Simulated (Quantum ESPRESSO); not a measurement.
# AlPt (Pm-3m) in Quantum ESPRESSO: notebook, part 4 of 4

Quantum ESPRESSO 7.5. Earlier steps stand in the parts before.

**5. Phonon dispersion, PBEsol**

The input, pw.in:

```
&CONTROL
  calculation = 'scf'
  prefix = 'pwscf'
  outdir = './tmp'
  pseudo_dir = './pseudo'
  tprnfor = .true.
  tstress = .true.
  disk_io = 'low'
/
&SYSTEM
  ibrav = 0
  nat = 2
  ntyp = 2
  ecutwfc = 45
  ecutrho = 360
  nbnd = 16
  occupations = 'smearing'
  smearing = 'mv'
  degauss = 0.01999163
/
&ELECTRONS
  conv_thr = 4d-10
  electron_maxstep = 120
  mixing_beta = 0.5
/
ATOMIC_SPECIES
Pt   195.0840 pt_pbesol_v1.4.uspp.F.UPF
Al    26.9815 al_pbesol_v1.uspp.F.UPF
CELL_PARAMETERS angstrom
   3.0915460000    0.0000000000    0.0000000000
   0.0000000000    3.0915460000    0.0000000000
   0.0000000000    0.0000000000    3.0915460000
ATOMIC_POSITIONS crystal
Pt     0.5000000000    0.5000000000    0.5000000000
Al     0.0000000000    0.0000000000    0.0000000000
K_POINTS automatic
8 8 8 0 0 0
```

The input, relax.in:

```
&CONTROL
  calculation = 'vc-relax'
  prefix = 'pwscf'
  outdir = './tmp'
  pseudo_dir = './pseudo'
  tprnfor = .true.
  tstress = .true.
  disk_io = 'low'
  nstep = 40
  forc_conv_thr = 0.0001
  etot_conv_thr = 1d-06
/
&SYSTEM
  ibrav = 0
  nat = 2
  ntyp = 2
  ecutwfc = 45
  ecutrho = 360
  nbnd = 16
  occupations = 'smearing'
  smearing = 'mv'
  degauss = 0.01999163
/
&ELECTRONS
  conv_thr = 4d-10
  electron_maxstep = 120
  mixing_beta = 0.5
/
&IONS
  ion_dynamics = 'bfgs'
/
&CELL
  cell_dynamics = 'bfgs'
  press = 0
  press_conv_thr = 0.2
/
ATOMIC_SPECIES
Pt   195.0840 pt_pbesol_v1.4.uspp.F.UPF
Al    26.9815 al_pbesol_v1.uspp.F.UPF
CELL_PARAMETERS angstrom
   3.0915460000    0.0000000000    0.0000000000
   0.0000000000    3.0915460000    0.0000000000
   0.0000000000    0.0000000000    3.0915460000
ATOMIC_POSITIONS crystal
Pt     0.5000000000    0.5000000000    0.5000000000
Al     0.0000000000    0.0000000000    0.0000000000
K_POINTS automatic
8 8 8 0 0 0
```

The input, scf2.in:

```
&CONTROL
  calculation = 'scf'
  prefix = 'pwscf'
  outdir = './tmp'
  pseudo_dir = './pseudo'
  tprnfor = .true.
  tstress = .true.
  disk_io = 'low'
/
&SYSTEM
  ibrav = 0
  nat = 2
  ntyp = 2
  ecutwfc = 45
  ecutrho = 360
  nbnd = 16
  occupations = 'smearing'
  smearing = 'mv'
  degauss = 0.01999163
/
&ELECTRONS
  conv_thr = 1d-13
  electron_maxstep = 120
  mixing_beta = 0.5
  startingpot = 'file'
  startingwfc = 'file'
/
ATOMIC_SPECIES
Pt   195.0840 pt_pbesol_v1.4.uspp.F.UPF
Al    26.9815 al_pbesol_v1.uspp.F.UPF
CELL_PARAMETERS angstrom
   3.0577844072    0.0000000000    0.0000000000
   0.0000000000    3.0577844072    0.0000000000
   0.0000000000    0.0000000000    3.0577844072
ATOMIC_POSITIONS crystal
Pt     0.5000000000    0.5000000000    0.5000000000
Al     0.0000000000    0.0000000000    0.0000000000
K_POINTS automatic
8 8 8 0 0 0
```

The input, ph.in:

```
phonon_bands of AlPt
&INPUTPH
  prefix = 'pwscf'
  outdir = './tmp'
  tr2_ph = 1d-18
  fildyn = 'dyn'
  niter_ph = 90
  alpha_mix(1) = 0.4
  ldisp = .true.
  nq1 = 2
  nq2 = 2
  nq3 = 2
/
```

The input, q2r.in:

```
&INPUT
  fildyn = 'dyn'
  zasr = 'crystal'
  flfrc = 'fc'
/
```

The input, matdyn.in:

```
&INPUT
  asr = 'crystal'
  flfrc = 'fc'
  flfrq = 'freq'
  q_in_cryst_coord = .true.
  flvec = ' '
/
80
 0.0000000000  0.0000000000  0.0000000000
 0.0000000000  0.0500000000  0.0000000000
 0.0000000000  0.1000000000  0.0000000000
 0.0000000000  0.1500000000  0.0000000000
 0.0000000000  0.2000000000  0.0000000000
 0.0000000000  0.2500000000  0.0000000000
 0.0000000000  0.3000000000  0.0000000000
 0.0000000000  0.3500000000  0.0000000000
 0.0000000000  0.4000000000  0.0000000000
 0.0000000000  0.4500000000  0.0000000000
 0.0000000000  0.5000000000  0.0000000000
 0.0500000000  0.5000000000  0.0000000000
 0.1000000000  0.5000000000  0.0000000000
 0.1500000000  0.5000000000  0.0000000000
 0.2000000000  0.5000000000  0.0000000000
 0.2500000000  0.5000000000  0.0000000000
 0.3000000000  0.5000000000  0.0000000000
 0.3500000000  0.5000000000  0.0000000000
 0.4000000000  0.5000000000  0.0000000000
 0.4500000000  0.5000000000  0.0000000000
 0.5000000000  0.5000000000  0.0000000000
 0.4642857143  0.4642857143  0.0000000000
 0.4285714286  0.4285714286  0.0000000000
 0.3928571429  0.3928571429  0.0000000000
 0.3571428571  0.3571428571  0.0000000000
 0.3214285714  0.3214285714  0.0000000000
 0.2857142857  0.2857142857  0.0000000000
 0.2500000000  0.2500000000  0.0000000000
 0.2142857143  0.2142857143  0.0000000000
 0.1785714286  0.1785714286  0.0000000000
 0.1428571429  0.1428571429  0.0000000000
 0.1071428571  0.1071428571  0.0000000000
 0.0714285714  0.0714285714  0.0000000000
 0.0357142857  0.0357142857  0.0000000000
 0.0000000000  0.0000000000  0.0000000000
 0.0277777778  0.0277777778  0.0277777778
 0.0555555556  0.0555555556  0.0555555556
 0.0833333333  0.0833333333  0.0833333333
 0.1111111111  0.1111111111  0.1111111111
 0.1388888889  0.1388888889  0.1388888889
 0.1666666667  0.1666666667  0.1666666667
 0.1944444444  0.1944444444  0.1944444444
 0.2222222222  0.2222222222  0.2222222222
 0.2500000000  0.2500000000  0.2500000000
 0.2777777778  0.2777777778  0.2777777778
 0.3055555556  0.3055555556  0.3055555556
 0.3333333333  0.3333333333  0.3333333333
 0.3611111111  0.3611111111  0.3611111111
 0.3888888889  0.3888888889  0.3888888889
 0.4166666667  0.4166666667  0.4166666667
 0.4444444444  0.4444444444  0.4444444444
 0.4722222222  0.4722222222  0.4722222222
 0.5000000000  0.5000000000  0.5000000000
 0.4666666667  0.5000000000  0.4666666667
 0.4333333333  0.5000000000  0.4333333333
 0.4000000000  0.5000000000  0.4000000000
 0.3666666667  0.5000000000  0.3666666667
 0.3333333333  0.5000000000  0.3333333333
 0.3000000000  0.5000000000  0.3000000000
 0.2666666667  0.5000000000  0.2666666667
 0.2333333333  0.5000000000  0.2333333333
 0.2000000000  0.5000000000  0.2000000000
 0.1666666667  0.5000000000  0.1666666667
 0.1333333333  0.5000000000  0.1333333333
 0.1000000000  0.5000000000  0.1000000000
 0.0666666667  0.5000000000  0.0666666667
 0.0333333333  0.5000000000  0.0333333333
 0.0000000000  0.5000000000  0.0000000000
 0.5000000000  0.5000000000  0.0000000000
 0.5000000000  0.5000000000  0.0454545455
 0.5000000000  0.5000000000  0.0909090909
 0.5000000000  0.5000000000  0.1363636364
 0.5000000000  0.5000000000  0.1818181818
 0.5000000000  0.5000000000  0.2272727273
 0.5000000000  0.5000000000  0.2727272727
 0.5000000000  0.5000000000  0.3181818182
 0.5000000000  0.5000000000  0.3636363636
 0.5000000000  0.5000000000  0.4090909091
 0.5000000000  0.5000000000  0.4545454545
 0.5000000000  0.5000000000  0.5000000000
```

The input, matdyn_dos.in:

```
&INPUT
  asr = 'crystal'
  flfrc = 'fc'
  dos = .true.
  fldos = 'phdos'
  nk1 = 12
  nk2 = 12
  nk3 = 12
  deltaE = 1
  flvec = ' '
  flfrq = ' '
/
```

The input, matdyn_mesh.in:

```
&INPUT
  asr = 'crystal'
  flfrc = 'fc'
  flfrq = 'mesh'
  q_in_cryst_coord = .true.
  flvec = ' '
/
1000
 0.05000000  0.05000000  0.05000000
 0.05000000  0.05000000  0.15000000
 0.05000000  0.05000000  0.25000000
[... 997 further points of the even 10 x 10 x 10 mesh, shifted by half a step ...]
```

Potentials or basis: GBRV 1.5 PBEsol.

Command:

```console
OMP_NUM_THREADS=1 pw.x -in pw.in > pw.out
OMP_NUM_THREADS=1 pw.x -in relax.in > relax.out
OMP_NUM_THREADS=1 pw.x -in scf2.in > scf2.out
OMP_NUM_THREADS=1 ph.x -in ph.in > ph.out
OMP_NUM_THREADS=1 q2r.x -in q2r.in > q2r.out
OMP_NUM_THREADS=1 matdyn.x -in matdyn.in > matdyn.out
OMP_NUM_THREADS=1 matdyn.x -in matdyn_dos.in > matdyn_dos.out
OMP_NUM_THREADS=1 matdyn.x -in matdyn_mesh.in > matdyn_mesh.out
```

pw.out:

```text
This program is part of the open-source Quantum ESPRESSO suite
     for quantum simulation of materials; please cite
[... 9 lines left out ...]
     --------------------
     sticks:   dense  smooth     PW     G-vecs:    dense   smooth      PW
     Sum         973     489    161                22983     8217    1503

     Using Slab Decomposition

     bravais-lattice index     =            0
     lattice parameter (alat)  =       5.8422  a.u.
     unit-cell volume          =     199.3994 (a.u.)^3
     number of atoms/cell      =            2
     number of atomic types    =            2
     number of electrons       =        19.00
     number of Kohn-Sham states=           16
     kinetic-energy cutoff     =      45.0000  Ry
     charge density cutoff     =     360.0000  Ry
     scf convergence threshold =      4.0E-10
     mixing beta               =       0.5000
     number of iterations used =            8  plain     mixing
     Exchange-correlation= SLA  PW   PSX  PSC
                           (   1   4  10   8   0   0   0)

     celldm(1)=   5.842175  celldm(2)=   0.000000  celldm(3)=   0.000000
     celldm(4)=   0.000000  celldm(5)=   0.000000  celldm(6)=   0.000000

     crystal axes: (cart. coord. in units of alat)
               a(1) = (   1.000000   0.000000   0.000000 )
               a(2) = (   0.000000   1.000000   0.000000 )
               a(3) = (   0.000000   0.000000   1.000000 )

     reciprocal axes: (cart. coord. in units 2 pi/alat)
               b(1) = (  1.000000  0.000000  0.000000 )
               b(2) = (  0.000000  1.000000  0.000000 )
               b(3) = (  0.000000  0.000000  1.000000 )

     PseudoPot. # 1 for Pt read from file:
     pt_pbesol_v1.4.uspp.F.UPF
     Pseudo is Ultrasoft + core correction, Zval = 16.0
     Generated by new atomic code, or converted to UPF format
     Using radial grid of  985 points,  6 beta functions with:
                l(1) =   0
                l(2) =   0
                l(3) =   1
                l(4) =   1
                l(5) =   2
                l(6) =   2
     Q(r) pseudized with  8 coefficients,  rinner =    1.300   1.300   1.300
                                                       1.300   1.300

     PseudoPot. # 2 for Al read from file:
     al_pbesol_v1.uspp.F.UPF
     Pseudo is Ultrasoft + core correction, Zval =  3.0
     Generated by new atomic code, or converted to UPF format
     Using radial grid of  893 points,  3 beta functions with:
                l(1) =   0
                l(2) =   1
                l(3) =   2
     Q(r) pseudized with  8 coefficients,  rinner =    0.900   0.900   0.900
                                                       0.900   0.900

     atomic species   valence    mass     pseudopotential
     Pt               16.00   195.08400     Pt( 1.00)
     Al                3.00    26.98150     Al( 1.00)

     48 Sym. Ops., with inversion, found

   Cartesian axes

     site n.     atom                  positions (alat units)
         1        Pt     tau(   1) = (   0.5000000   0.5000000   0.5000000  )
         2        Al     tau(   2) = (   0.0000000   0.0000000   0.0000000  )

     number of k points=    35  Marzari-Vanderbilt smearing, width (Ry)=  0.0200
                       cart. coord. in units 2pi/alat
        k(    1) = (   0.0000000   0.0000000   0.0000000), wk =   0.0039062
        k(    2) = (   0.0000000   0.0000000   0.1250000), wk =   0.0234375
        k(    3) = (   0.0000000   0.0000000   0.2500000), wk =   0.0234375
        k(    4) = (   0.0000000   0.0000000   0.3750000), wk =   0.0234375
        k(    5) = (   0.0000000   0.0000000  -0.5000000), wk =   0.0117188
        k(    6) = (   0.0000000   0.1250000   0.1250000), wk =   0.0468750
[... 27 lines left out ...]
        k(   34) = (   0.3750000  -0.5000000  -0.5000000), wk =   0.0234375
        k(   35) = (  -0.5000000  -0.5000000  -0.5000000), wk =   0.0039062

     Dense  grid:    22983 G-vectors     FFT dimensions: (  36,  36,  36)

     Smooth grid:     8217 G-vectors     FFT dimensions: (  25,  25,  25)

     Initial potential from superposition of free atoms

     starting charge      18.4976, renormalised to      19.0000

     negative rho (up, down):  1.907E-01 0.000E+00
     Starting wfcs are   16 randomized atomic wfcs

     Self-consistent Calculation

     iteration #  1     ecut=    45.00 Ry     beta= 0.50
     Davidson diagonalization with overlap
     ethr =  1.00E-02,  avg # of iterations =  4.4

     negative rho (up, down):  1.743E-01 0.000E+00

     total energy              =    -216.41406050 Ry
     estimated scf accuracy    <       2.16020223 Ry

     iteration #  2     ecut=    45.00 Ry     beta= 0.50
     Davidson diagonalization with overlap
     ethr =  1.00E-02,  avg # of iterations =  2.0
[... 69 lines left out ...]
     iteration # 10     ecut=    45.00 Ry     beta= 0.50
     Davidson diagonalization with overlap
     ethr =  3.30E-12,  avg # of iterations =  1.8

     negative rho (up, down):  1.767E-01 0.000E+00

     End of self-consistent calculation

          k = 0.0000 0.0000 0.0000 (  1021 PWs)   bands (ev):

   -36.8032 -36.8032 -36.8032   4.7628  10.7663  10.7663  13.7228  13.7228
    13.7228  20.1785  20.1785  20.1785  25.4051  25.4051  25.7371  34.0556

          k = 0.0000 0.0000 0.1250 (  1013 PWs)   bands (ev):

   -36.8144 -36.8023 -36.8023   5.0484  10.8435  10.8581  13.4580  13.4580
    13.7501  18.7384  20.6840  20.6840  24.8958  25.6609  27.4857  32.6789
[... 153 lines left out ...]
   -36.8662 -36.8547 -36.8543   9.6356  10.2024  10.2926  13.9084  14.1282
    16.1582  16.6870  18.0432  19.7372  21.7640  22.3098  24.0625  25.4953

          k = 0.3750-0.5000-0.5000 (  1016 PWs)   bands (ev):

   -36.8652 -36.8652 -36.8534   9.7035  10.1290  10.1290  14.0556  15.0052
    17.3829  17.3829  17.3906  17.7600  22.4177  23.0112  23.2311  23.2311

          k =-0.5000-0.5000-0.5000 (  1064 PWs)   bands (ev):

   -36.8641 -36.8641 -36.8641   9.9227   9.9227   9.9227  15.0161  15.0161
    16.9170  18.1471  18.1471  18.1471  21.0916  22.3251  22.3251  22.3251

     the Fermi energy is    16.2931 ev

!    total energy              =    -217.35236907 Ry
     estimated scf accuracy    <          4.8E-11 Ry
     smearing contrib. (-TS)   =       0.00018280 Ry
     internal energy E=F+TS    =    -217.35255188 Ry

     The total energy is F=E-TS. E is the sum of the following terms:
     one-electron contribution =     -54.93153862 Ry
     hartree contribution      =      40.49159514 Ry
     xc contribution           =     -61.03571309 Ry
     ewald contribution        =    -141.87689532 Ry

     convergence has been achieved in  10 iterations

     negative rho (up, down):  1.767E-01 0.000E+00

     Forces acting on atoms (cartesian axes, Ry/au):

     atom    1 type  1   force =     0.00000000    0.00000000    0.00000000
     atom    2 type  2   force =     0.00000000    0.00000000    0.00000000

     Total force =     0.000000     Total SCF correction =     0.000000

     Computing stress (Cartesian axis) and pressure

     negative rho (up, down):  1.767E-01 0.000E+00
          total   stress  (Ry/bohr**3)                   (kbar)     P=      -62.88
  -0.00042744   0.00000000   0.00000000          -62.88        0.00        0.00
   0.00000000  -0.00042744   0.00000000            0.00      -62.88        0.00
   0.00000000   0.00000000  -0.00042744            0.00        0.00      -62.88

=------------------------------------------------------------------------------=
   JOB DONE.
=------------------------------------------------------------------------------=
```

Run time: 9.8 min. Hardware: 1 thread of Arm Neoverse V1, shared host; peak memory 0.13 GiB.

Results:

| Quantity | Value |
| --- | --- |
| Free energy | -2957.2474 eV |
| Relaxed volume | 14.30 Å³/atom |
| Relaxed cell | a = 3.058 Å, b = 3.058 Å, c = 3.058 Å, α = 90.00°, β = 90.00°, γ = 90.00° |
| Space group after relaxing (to 0.05 Å) | Pm-3m (No. 221) |
| Pressure after relaxing | -0.1 GPa |
| Band gap on the k mesh | none (metal or under the smearing width) |
| Highest phonon frequency | 354 cm⁻¹ |
| Zero-point energy | 0.031 eV/atom |

The path:
```
step  energy change (eV)  largest force (eV/Å)  pressure (GPa)  volume (Å³)
   1              0.0000                0.0000           -6.29        29.55
   2             -0.0194                0.0000           -0.14        28.61
   3             -0.0194                0.0000            0.01        28.59
```

Final structure:
```
Pt Al
1.0
     3.05778    0.00000    0.00000
     0.00000    3.05778    0.00000
     0.00000    0.00000    3.05778
Pt Al
1 1
Cartesian
  1.5289 1.5289 1.5289
  0.0000 0.0000 0.0000
```

Phonon frequencies in cm⁻¹ (negative: imaginary):
```tsv
q point	frequencies
(0.000, 0.000, 0.000)	0 0 0 225 225 225
(0.000, 0.350, 0.000)	51 51 109 244 244 330
(0.200, 0.500, 0.000)	53 62 100 239 264 331
(0.464, 0.464, 0.000)	51 63 64 221 288 288
(0.214, 0.214, 0.000)	45 55 88 236 270 278
(0.028, 0.028, 0.028)	11 11 21 226 227 227
(0.222, 0.222, 0.222)	61 61 79 267 271 271
(0.417, 0.417, 0.417)	69 75 75 289 289 291
(0.367, 0.500, 0.367)	65 74 76 282 285 294
(0.133, 0.500, 0.133)	53 63 102 251 255 334
(0.500, 0.500, 0.091)	53 64 64 227 288 288
(0.500, 0.500, 0.409)	73 74 74 289 294 294
```

Phonon frequencies at the corners of the path (cm⁻¹, interpolated; i marks imaginary ones):
```csv
point,frequencies
Γ,0 0 0 225 225 225
X,54 54 119 249 249 354
M,50 62 62 220 287 287
R,75 75 75 294 294 294
```

Phonon states per cell in windows of 20 cm⁻¹ (negative: imaginary):
| from (cm⁻¹) | total | Pt | Al |
| --- | --- | --- | --- |
| 0 | 0.00 | 0.00 | 0.00 |
| 20 | 0.07 | 0.06 | 0.01 |
| 40 | 1.13 | 1.10 | 0.03 |
| 60 | 1.26 | 1.22 | 0.04 |
| 80 | 0.49 | 0.48 | 0.01 |
| 100 | 0.12 | 0.11 | 0.00 |
| 120 | 0.00 | 0.00 | 0.00 |
| 140 | 0.00 | 0.00 | 0.00 |
| 160 | 0.00 | 0.00 | 0.00 |
| 180 | 0.00 | 0.00 | 0.00 |
| 200 | 0.00 | 0.00 | 0.00 |
| 220 | 0.33 | 0.01 | 0.32 |
| 240 | 0.82 | 0.02 | 0.80 |
| 260 | 0.61 | 0.02 | 0.59 |
| 280 | 0.82 | 0.03 | 0.78 |
| 300 | 0.28 | 0.01 | 0.27 |
| 320 | 0.12 | 0.00 | 0.12 |
| 340 | 0.03 | 0.00 | 0.03 |

Harmonic thermodynamics per atom at this volume (zero-point energy 31.5 meV, Debye temperature from the second moment 370 K):
```
 T (K)  free energy (meV)  entropy (k_B)  heat capacity Cv (k_B)
    50               30.3           0.80                    1.15
   100               24.6           1.83                    1.87
   200                1.7           3.39                    2.57
298.15              -31.8           4.46                    2.79
   500             -123.2           5.94                    2.92
   800             -296.1           7.33                    2.97
```

Caveat: the mesh is thin for the phonons of a metal; the q mesh is small, so phonon branches between its points and thermal values are rough.

**6. Overview**

| task | level | potentials or basis | k mesh | cutoff (eV) | smearing | form of the LDA correlation | q mesh | gap on the mesh (eV) | pressure (GPa) |
| --- | --- | --- | --- | --- | --- | --- | --- | --- | --- |
| phonons | PBEsol | GBRV 1.5 PBEsol | 9 × 9 × 9 | 612 | methfessel-paxton 0.272 eV | - | - | none | -0.1 |
| phonons | PBE | JTH 2.0 PBE | 9 × 9 × 9 | 707 | cold 0.272 eV | - | - | none | 0.0 |
| phonons | LDA | JTH 2.0 LDA | 9 × 9 × 9 | 707 | methfessel-paxton 0.272 eV | PW92 | - | none | 0.0 |
| phonon dispersion | PBEsol | GBRV 1.5 PBEsol | 8 × 8 × 8 | 612 | cold 0.272 eV | - | 2 × 2 × 2 | none | -0.1 |

Alike in all rows: no spin polarisation; cell relaxed.

Caveats: the mesh is thin for the phonons of a metal.

Absolute energies hang on the potentials; compare differences alone.
